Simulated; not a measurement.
# La3AlN (Pm-3m): settings compared, part 3 of 3

## 6. Projected density of states, PBEsol+U

input.yaml

```yaml
crystal:
  lattice:
    - [5.0975180767, 0.0, 0.0]
    - [0.0, 5.0975180767, 0.0]
    - [0.0, 0.0, 5.0975180767]
  atoms:
    - { symbol: La, position: [0.5, 0.0, 0.5] }
    - { symbol: La, position: [0.0, 0.5, 0.5] }
    - { symbol: La, position: [0.5, 0.5, 0.0] }
    - { symbol: Al, position: [0.0, 0.0, 0.0] }
    - { symbol: "N", position: [0.5, 0.5, 0.5] }
hamiltonian:
  xc: pbesol
  pseudopotentials: { kind: paw }
  hubbard: { sites: [{ species: La, l: f, u_eff: 4.0 }] }
kpoints:
  mp_grid: { grid: [5, 5, 5] }
scf:
  occupations: { method: fermi_dirac, width: 0.05 }
  n_extra_bands: 12
output:
  forces: true
  stress: true
  eigenvalues: true
  dos: { projected: true, de: 0.05, nscf_kmesh: { grid: [8, 8, 8] } }
```

Potentials or basis: built-in PAW.

Launch:

```console
$ dft run input.yaml --threads 2 --pin off --max-ram 5632MiB --backend cpu --events-out ev --progress --plain --runs-dir out
```

What it wrote:

```text
Warning: RAYON_NUM_THREADS=2 ignored (pool sized by the plan → 2); use --threads N
La: projections on atomic orbitals take those of the free atom [Kr 4d10] 4f0 5s2 5p6 5d1 6s2, of charge +0.00 (hamiltonian.pseudopotentials.projection_atoms); the dataset's partial waves leave at most 1.9e-5 of an orbital's norm unspanned inside its sphere
Al: projections on atomic orbitals take those of the free atom [Ne] 3s2 3p1, of charge +0.00 (hamiltonian.pseudopotentials.projection_atoms); the dataset's partial waves leave at most 3.3e-8 of an orbital's norm unspanned inside its sphere
N: projections on atomic orbitals take those of the free atom [He] 2s2 2p3, of charge +0.00 (hamiltonian.pseudopotentials.projection_atoms); the dataset's partial waves leave at most 9.3e-9 of an orbital's norm unspanned inside its sphere
scf.n_extra_bands = 12 over 21 filled bands (N_el = 41.0): the run solves 33 bands
Engine: dft, x86_64-unknown-linux-gnu
Pseudopotentials: kind: paw
Pseudopotential: La, paw, valence charge 11, recommended cutoff 420 eV (normal), La.paw
Pseudopotential: Al, paw, valence charge 3, recommended cutoff 420 eV (normal), Al.paw
Pseudopotential: N, paw, valence charge 5, recommended cutoff 420 eV (normal), N.paw
Functional definition: PBEsol
  exchange = pbesol_x
  correlation = pbesol_c
Crystal: 5 atoms, lattice volume = 132.457 Å³
Basis set: ecut = 420 eV, 2553 PW (Γ), exchange–correlation on 72×72×72 points (8 copies of the dense FFT grid, shifted against one another)
[... 53 lines left out ...]
  E_closure    = -0.000000  (closes the sum)
  Σ components = -19389.951902   (vs F -19389.951902, Δ=0.00e0)
--- Forces (eV/Å), atoms counted from 1 ---
  atom   1  La     0.00000000    -0.00000000    -0.00000000
  atom   2  La     0.00000000     0.00000000     0.00000000
  atom   3  La     0.00000000    -0.00000000     0.00000000
  atom   4  Al    -0.00000000     0.00000000     0.00000000
  atom   5  N     -0.00000000    -0.00000000     0.00000000
  max |Σ_I F_I| component: 2.06e-29 eV/Å
--- Stress (GPa, compression-positive) ---
       -1.137556       0.000000       0.000000
        0.000000      -1.137556       0.000000
        0.000000       0.000000      -1.137556
  P = ⅓ Tr σ = -1.1376 GPa (-11.376 kbar)
--- Band table (eV; the first three rows and the last of 10) ---
  k-point 0: bands = ["-22.4377", "-22.1154", "-22.1154", "-6.7102", "-6.7102", "-6.7102", "-5.8109", "-5.8109", "-5.8109", "-5.4046", "-5.4046", "-5.4046", "-3.0962", "5.1718", "9.1908", "9.1908", "9.1908", "9.3834", "9.3834", "9.4872", "9.4872", "9.4872", "11.6226", "11.6226", "11.6226", "13.2893", "13.2893", "13.2893", "13.7307", "13.9777", "14.1415", "14.1415", "14.1415"]
  k-point 1: bands = ["-22.4111", "-22.1418", "-22.1143", "-6.6972", "-6.6477", "-6.6477", "-5.8425", "-5.8425", "-5.8276", "-5.6855", "-5.4552", "-5.4552", "-2.6462", "5.4567", "8.3435", "8.9625", "8.9625", "9.0940", "9.6140", "9.7800", "9.8006", "9.8006", "11.3482", "11.5196", "11.5196", "12.6484", "13.8837", "13.8837", "14.0595", "14.0840", "14.0840", "14.1142", "14.1522"]
  k-point 2: bands = ["-22.3493", "-22.2032", "-22.1126", "-6.6411", "-6.5161", "-6.5161", "-6.0707", "-5.9353", "-5.9353", "-5.8545", "-5.5253", "-5.5253", "-1.9781", "6.1005", "7.1808", "8.2382", "8.8513", "8.8513", "9.8054", "9.8054", "9.8814", "10.7197", "11.8225", "11.9464", "12.2256", "12.2256", "13.3985", "13.3985", "13.4075", "13.4961", "14.2060", "14.2060", "14.3473"]
  k-point 9: bands = ["-22.2401", "-22.2086", "-22.2086", "-7.9391", "-6.4847", "-6.4678", "-6.4678", "-5.5114", "-5.5114", "-5.4337", "-5.3863", "-5.3863", "-0.6662", "5.8761", "6.4837", "6.5092", "6.5092", "9.7087", "10.3475", "10.3475", "11.4642", "11.4642", "11.7122", "11.7370", "11.7370", "12.1136", "13.7008", "13.7008", "13.8319", "13.8443", "13.9338", "13.9338", "14.0814"]
Occupation matrices written to <dir>
```

occupation_matrices:

```text
# The occupation matrices of the corrected shells as a run of the program 0.0.0 ended. An entry of
# hamiltonian.hubbard.sites starts from them by `starting_ns: <path of this file>`, where that key's refused
# combinations let it.
[... 47 lines left out ...]
      - [-2.599030412028313e-19, -4.688390297500573e-22, -9.146884854849897e-22, 0.001692949019929429, -4.7746855286013906e-21, -4.47533055161897e-22, 3.440602050443634e-21]
      - [7.571027545023588e-21, 5.5620302411385055e-21, -1.0692144670342685e-21, -4.668806410194603e-21, 0.004542002389049257, 5.1446918548414824e-23, 2.420558659636962e-22]
      - [-2.189988334961154e-22, -0.0011856208265737527, -1.262788033944696e-22, -4.47533055161897e-22, 5.1446918548414824e-23, 0.0026849617629124633, 3.17085370505899e-20]
      - [-4.543697417529731e-22, 3.48647373055465e-21, 0.0011856208265737537, 5.247026142643329e-23, -1.4520100285449046e-21, 2.83204052615727e-20, 0.002684961762912461]
```

Run time: 3.5 s. Hardware: 2 threads of Intel Xeon 6975P-C (Granite Rapids), shared host; peak memory 0.54 GiB.

What came out:

```
Free energy                          : -19389.9519 eV
Pressure                             : -1.1 GPa
Band gap on the k mesh               : none (metal or under the smearing width)
Density of states at the Fermi level : 2.12 states/eV per cell
```

Levels at points of the mesh, in eV from the Fermi level:
```csv
k point,band 16,band 17,band 18,band 19,band 20,band 21,band 22,band 23,band 24,band 25
"(0.00, 0.00, 0.00)",-1.21,-1.21,-1.02,-1.02,-0.92,-0.92,-0.92,1.22,1.22,1.22
```

States per cell in windows of 0.5 eV (zero at the Fermi level; states under -8 eV left out):
```tsv
from (eV)	total	La 5d	La 4f	N 2p	Al 3p	La 6s	Al 3s
-8.0	0.00	0.00	0.00	0.00	0.00	0.00	0.00
-7.5	0.00	0.00	0.00	0.00	0.00	0.00	0.00
-7.0	0.00	0.00	0.00	0.00	0.00	0.00	0.00
-6.5	0.00	0.00	0.00	0.00	0.00	0.00	0.00
-6.0	0.00	0.00	0.00	0.00	0.00	0.00	0.00
-5.5	0.02	0.00	0.00	0.00	0.00	0.01	0.01
-5.0	0.27	0.05	0.00	0.00	0.00	0.09	0.11
-4.5	1.59	0.43	0.01	0.01	0.01	0.23	0.83
-4.0	1.21	0.39	0.01	0.59	0.00	0.07	0.10
-3.5	1.32	0.37	0.03	0.78	0.00	0.06	0.00
-3.0	1.07	0.28	0.03	0.63	0.01	0.04	0.00
-2.5	1.10	0.29	0.03	0.57	0.05	0.06	0.00
-2.0	1.93	0.53	0.06	0.92	0.17	0.09	0.01
-1.5	1.85	0.80	0.03	0.18	0.55	0.19	0.02
-1.0	2.84	1.62	0.04	0.08	0.84	0.15	0.02
-0.5	1.67	1.09	0.04	0.03	0.41	0.04	0.01
0.0	1.18	0.97	0.05	0.03	0.08	0.02	0.00
0.5	1.56	1.24	0.09	0.05	0.09	0.03	0.01
1.0	3.34	2.37	0.27	0.15	0.34	0.07	0.04
1.5	2.53	1.77	0.24	0.08	0.21	0.11	0.03
2.0	1.28	0.81	0.23	0.03	0.03	0.11	0.01
2.5	2.43	1.23	0.77	0.03	0.08	0.10	0.08
3.0	4.68	1.86	2.18	0.03	0.07	0.22	0.11
3.5	8.14	0.68	7.07	0.02	0.08	0.09	0.06
4.0	0.00	0.00	0.00	0.00	0.00	0.00	0.00
4.5	0.00	0.00	0.00	0.00	0.00	0.00	0.00
5.0	0.00	0.00	0.00	0.00	0.00	0.00	0.00
5.5	0.00	0.00	0.00	0.00	0.00	0.00	0.00
6.0	0.00	0.00	0.00	0.00	0.00	0.00	0.00
6.5	0.00	0.00	0.00	0.00	0.00	0.00	0.00
7.0	0.00	0.00	0.00	0.00	0.00	0.00	0.00
7.5	0.00	0.00	0.00	0.00	0.00	0.00	0.00
```

Eigenvalues of the final occupation matrices:
```
  site  spin  trace                         eigenvalues
site 1     1   0.05  0.00 0.00 0.00 0.00 0.01 0.01 0.02
site 2     1   0.05  0.00 0.00 0.00 0.00 0.01 0.01 0.02
site 3     1   0.05  0.00 0.00 0.00 0.00 0.01 0.01 0.02
```

Caveat: the magnetic or orbital state may not be the lowest; U without spin polarisation on a metal has little footing; the PAW data sets come from PBE, with cores solved anew for the run's functional, which leaves a small shift of forces and pressure; the density of states is complete only up to the lowest level of the last band computed.

## 7. Summary

| level | U | hubbard projectors | double counting | gap on the mesh (eV) | pressure (GPa) |
| --- | --- | --- | --- | --- | --- |
| PBEsol | - | - | - | none | -2.6 |
| PBEsol+U | La f U = 1 eV | ortho-atomic (the default) | fll (the default) | none | -2.2 |
| PBEsol+U | La f U = 2 eV | ortho-atomic (the default) | fll (the default) | none | -1.9 |
| PBEsol+U | La f U = 3 eV | ortho-atomic (the default) | fll (the default) | none | -1.5 |
| PBEsol+U | La f U = 4 eV | ortho-atomic (the default) | fll (the default) | none | -1.1 |

Alike in all rows: task projected density of states; potentials or basis built-in PAW; no spin polarisation; cell as given; k mesh 5 × 5 × 5; cutoff (eV) 420; smearing fermi-dirac 0.05 eV.

Every run on the cell as given and a fine mesh finds a metal. The pressure there spans -2.6 GPa (PBEsol) to -1.1 GPa (PBEsol+U); a positive pressure means that this level wants a larger cell, a negative one a smaller.

Caveats: the PAW data sets come from PBE, with cores solved anew for the run's functional, which leaves a small shift of forces and pressure; the density of states is complete only up to the lowest level of the last band computed; the magnetic or orbital state may not be the lowest (some runs); U without spin polarisation on a metal has little footing (some runs).

Total energies depend on the potentials used, so only differences within one code and one set of settings carry meaning.
